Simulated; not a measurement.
LiPb: pressure and energy less free atoms against volume per atom

Periodic Kohn-Sham DFT of a crystal at fixed atoms; pressure and stress are positive in compression; the energy is the free energy less that of spherical unpolarised free atoms; site moments are those in the method's own spheres, positive along +z. The results are calculated, by an electronic-structure code.

Cell of the first row (space group Pm-3m, No. 221):
```
cell vectors (Å)
   3.4507     0.0000     0.0000
   0.0000     3.4507     0.0000
   0.0000     0.0000     3.4507
atoms (fractions of the cell vectors)
Li  0.50000  0.50000  0.50000
Pb  0.00000  0.00000  0.00000
```

Settings of every row: method all-electron LAPW; functional PBE; relativity scalar; k mesh 10x10x10; filling fermi-dirac; smearing width 0.03 eV; basis error target 0.5 meV/atom; nucleus gaussian.

Atom start moment: 0 on all atoms.

Limits: no spin-orbit coupling on heavy atoms.

| row | volume per atom (Å³) | pressure (GPa) | energy less free atoms (eV/atom) |
| --- | --- | --- | --- |
| 1 | 20.545 | 4.085 | -2.9823 |
| 2 | 21.407 | ? | ? |
| 3 | 21.844 | 1.365 | -3.0038 |
| 4 | 22.281 | 0.632 | -3.0065 |
| 5 | 23.155 | -0.602 | -3.0064 |

Question: what pressure and energy less free atoms should row 2 give?

Worked fit of pressure. Take u = (V_r/V)^(2/3) − 1 with V_r = 22.062 Å³ an atom, which is twice the finite (Eulerian) strain; such expansions in the strain, on which the Birch-Murnaghan equation of state is built, carry the rest volume and the bulk modulus. The shown rows have u = 0.04864, 0.00664, -0.00656, -0.03172. Least squares give pressure = 0.989 + 55.485 × u + 167.91 × u² GPa; a straight line predicts inner rows, each left out in turn, worse (root mean square 0.17 against 0.00044 GPa). All shown rows lie on it to the printed digit. The pressure vanishes at u = -0.0189, or V = 22.7 Å³ an atom, and there the bulk modulus at fixed shape and fractions is B = −V dP/dV = (2/3)(1 + u) dP/du = 32.1 GPa. The withheld row has u = 0.0203, so the fit gives 0.989 + 55.485 × (0.0203) + 167.91 × (0.0203)² = 2.185 GPa.

The calculation gave 2.183 GPa. The fit lies 0.002 GPa (0.043 % of the column's range) above it; its largest miss of a shown row is 0.000 GPa.

Worked fit of energy less free atoms. Take u = (V_r/V)^(2/3) − 1 with V_r = 22.062 Å³ an atom, which is twice the finite (Eulerian) strain; such expansions in the strain, on which the Birch-Murnaghan equation of state is built, carry the rest volume and the bulk modulus. The shown rows have u = 0.04864, 0.00664, -0.00656, -0.03172. Least squares give energy less free atoms = −3.0054 + 0.2065 × u + 5.519 × u² eV/atom; a straight line predicts inner rows, each left out in turn, worse (root mean square 0.0056 against 3.3e-05 eV/atom). All shown rows lie on it to the printed digit. Its lowest point lies at u = -0.0187, or V = 22.7 Å³ an atom, and the curvature there gives the bulk modulus at fixed shape and fractions, B = (4/9)(1 + u)² E″(u)/V = 33.3 GPa. The withheld row has u = 0.0203, so the fit gives −3.0054 + 0.2065 × (0.0203) + 5.519 × (0.0203)² = -2.9989 eV/atom.

The calculation gave -2.999 eV/atom. The fit lies 0.0001 eV/atom (0.41 % of the column's range) above it, one unit of the last digit.

Timing: 5 timed runs behind this (inputs of 2 atoms) needed 8 to 16 s of wall time each (median 8 s), on one thread (processor not recorded). Launch command: `dft run input.yaml --threads 1 --pin off --max-ram 2048MiB --backend cpu --events-out ev --progress --plain --runs-dir out`. The program was a development build.
